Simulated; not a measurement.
TiSi2:

```
Ti Si
1.0
     1.76511   -6.75928    0.00000
     1.76511    6.75928    0.00000
     0.00000    0.00000    3.56517
Ti Si
2 4
Direct
  0.10312 0.89688 0.25000
  0.89688 0.10312 0.75000
  0.75031 0.24969 0.25000
  0.24969 0.75031 0.75000
  0.44175 0.55825 0.25000
  0.55825 0.44175 0.75000
```

The cell comes from a database or a generator and needn't be the stable form of this composition.

Base run:

* Program: an electronic-structure code
* Functional: r2SCAN
* Potentials or basis: all-electron LAPW, scalar-relativistic
* Cutoff: 212 eV
* Density cutoff: 848 eV
* Basis error allowed: 0.002 eV/atom
* k mesh: 8 × 8 × 8
* Occupations: fermi-dirac, width 0.05 eV
* Spin: no spin polarisation

Its results: pressure -0.2 GPa; largest force 0.020 eV/Å.

Problem. After a change of settings the same cell gave: pressure -2.2 GPa; largest force 0.201 eV/Å. Which change was it?
A. functional from r2SCAN to PBEsol
B. functional from r2SCAN to LDA
C. functional from r2SCAN to PBE

Solution. A.

Not every run made on this cell is shown here.

Timing: 6 timed runs behind this (inputs of 6 atoms) needed 28 s to 2.1 min of wall time each (median 32 s), on 4 threads of various Arm Neoverse and Intel Xeon processors. The hosts were shared, so the times are rough. The program was a development build.
